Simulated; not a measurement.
**How far is PAW off for SrGaSnH?**

```
Sr Ga Sn H
1.0
     4.48290    0.00000    0.00000
    -2.24145    3.88231    0.00000
     0.00000    0.00000    5.19120
Sr Ga Sn H
1 1 1 1
Cartesian
  0.0000 0.0000 0.0000
  2.2415 1.2941 3.1178
  0.0000 2.5882 2.3469
  2.2415 1.2941 4.8621
```

Atom numbers follow the list: Sr1, Ga2, Sn3, H4.

Conventional cell: a = 4.483 Å, b = 4.483 Å, c = 5.191 Å, α = 90.00°, β = 90.00°, γ = 120.00°. Sr (atom 1) has 3 H at 2.61 Å as nearest neighbours. Ga (atom 2) is surrounded by 1 H at 1.74 Å. Sn (atom 3) is surrounded by 3 Ga at 2.70 Å. H (atom 4) is surrounded by 1 Ga at 1.74 Å.

The geometry is COD entry 4124022, unchecked; take it as a test cell.

Spin–orbit coupling is left out, though it moves levels of the heavy atoms by tenths of an eV or more.

Levels of theory: DFT, LDA, PAW with the program's default frozen-core files, scalar-relativistic; DFT, LDA, all-electron LAPW, scalar-relativistic.

For PAW: a Γ-centred 7×7×5 k mesh, Fermi–Dirac smearing of 0.03 eV, cutoff 420 eV, no spin polarisation; the PAW files were made with PBE, and the program remakes their frozen cores for this functional. LAPW targets a basis error of 1 meV/atom. The runs share mesh, smearing and spin set-up. Plane-wave (PAW) pressures include the program's estimate of the Pulay term.

Stress and pressure are positive in compression.

Levels count from the top of the valence band.

PAW results:

| quantity | PAW |
| --- | --- |
| pressure (GPa) | -3.96 |
| stress xx (GPa) | -4.12 |
| stress zz (GPa) | -3.65 |
| force on Sr1, z (eV/Å) | -0.046 |
| force on Ga2, z (eV/Å) | 0.018 |
| force on Sn3, z (eV/Å) | 0.094 |
| force on H4, z (eV/Å) | -0.066 |
| band gap (eV) | 0.245 |
| highest filled level at L (eV) | -1.832 |
| lowest empty level at L (eV) | 1.159 |
| highest filled level at K (eV) | -0.921 |
| lowest empty level at K (eV) | 0.473 |
| highest filled level at Γ (eV) | -0.604 |
| lowest empty level at Γ (eV) | 0.618 |

Q: What does full-potential LAPW give for the same quantities?

A: 
```tsv
quantity	LAPW
pressure (GPa)	-3.96
stress xx (GPa)	-4.11
stress zz (GPa)	-3.64
force on Sr1, z (eV/Å)	-0.047
force on Ga2, z (eV/Å)	0.018
force on Sn3, z (eV/Å)	0.094
force on H4, z (eV/Å)	-0.065
band gap (eV)	0.242
highest filled level at L (eV)	-1.833
lowest empty level at L (eV)	1.159
highest filled level at K (eV)	-0.922
lowest empty level at K (eV)	0.472
highest filled level at Γ (eV)	-0.604
lowest empty level at Γ (eV)	0.617
```

Cost: of two timed runs behind this (inputs of 4 atoms), the shorter took 33 s of wall time and the longer 62 s, on one thread of Intel Xeon 6975P-C (Granite Rapids). Launch command: `dft run input.yaml --threads 1 --pin off --max-ram 4096MiB --backend cpu --events-out ev --progress --plain --runs-dir out`. The hosts were shared, and the program was a development build.
